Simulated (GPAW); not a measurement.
Runs of GPAW 26.7.0 on AgPt3. Symmetry: Pm-3m, No. 221, cubic system. The conventional cell has a = 3.900 Å, b = 3.900 Å, c = 3.900 Å, α = 90.00°, β = 90.00°, γ = 90.00°. Pt (site symmetry 4/mmm) has 8 Pt at 2.76 Å and 4 Ag at 2.76 Å as nearest neighbours. Ag (site symmetry m-3m) is surrounded by 12 Pt at 2.76 Å. 

```csv
task,level,potentials or basis,cell,k mesh,optimizer,fmax,max steps,convergence,band path,gap on the mesh (eV),pressure (GPa),relaxed volume (Å³/atom)
relaxation of cell and atoms,PBEsol+D4,"PAW data sets generated in the run's folder for this functional, pw",relaxed,6 × 6 × 6,BFGS,0.02 eV/Å,60,density=1e-05 forces=0.0001,-,none,0.1,15.03
relaxation of cell and atoms,PBEsol+D3,"PAW data sets generated in the run's folder for this functional, pw",relaxed,6 × 6 × 6,BFGS,0.02 eV/Å,60,density=1e-05 forces=0.0001,-,none,0.2,14.83
relaxation of cell and atoms,PBEsol+D3(BJ)+ATM,"PAW data sets generated in the run's folder for this functional, pw",relaxed,6 × 6 × 6,BFGS,0.02 eV/Å,60,density=1e-05 forces=0.0001,-,none,0.0,(b)
relaxation of cell and atoms,PBEsol,"PAW data sets generated in the run's folder for this functional, pw",relaxed,6 × 6 × 6,BFGS,0.02 eV/Å,60,density=1e-05 forces=0.0001,-,none,0.0,15.29
relaxation of cell and atoms,PBEsol+D3(BJ),"PAW data sets generated in the run's folder for this functional, pw",relaxed,6 × 6 × 6,BFGS,0.02 eV/Å,60,density=1e-05 forces=0.0001,-,none,0.0,14.83
band structure,LDA,"the program's PAW data sets (release 1.2.1) made for this functional, pw",as given,7 × 7 × 7,-,-,-,-,"GXMGRX,MR",-,(a),-
band structure,PBEsol,"PAW data sets generated in the run's folder for this functional, pw",as given,7 × 7 × 7,-,-,-,-,"GXMGRX,MR",-,7.7,-
```

Alike in all rows: no spin polarisation; cutoff (eV) 600; smearing fermi-dirac 0.05 eV.

Problem. Estimate the missing entries.

Solution. (a) 1.5; (b) 14.96.

Caveats: the real-space grid changes only in steps as the cell moves (some runs); pairwise dispersion overbinds metals, which lowers pressure and volume (some runs).

A k mesh can miss the band edges, and the runs leave out spin-orbit coupling on Ag, Pt.

A gap of «none» marks a metal or a gap under the smearing width.

Not every run made on this cell is shown here.

Run times: 7 timed runs behind this (inputs of 4 atoms) took 68 s to 3.2 min of wall time each (median 2 min), on one thread of Arm Neoverse V1 or Arm Neoverse V2. Of these: PBEsol+D3(BJ) cell relaxation, 68 s; PBEsol+D3 cell relaxation, 97 s; LDA band structure, 1.9 min; PBEsol band structure, 2 min; PBEsol+D4 cell relaxation, 2.5 min; PBEsol cell relaxation, 3.2 min. This isn't a like-for-like benchmark. The hosts were shared with other jobs.
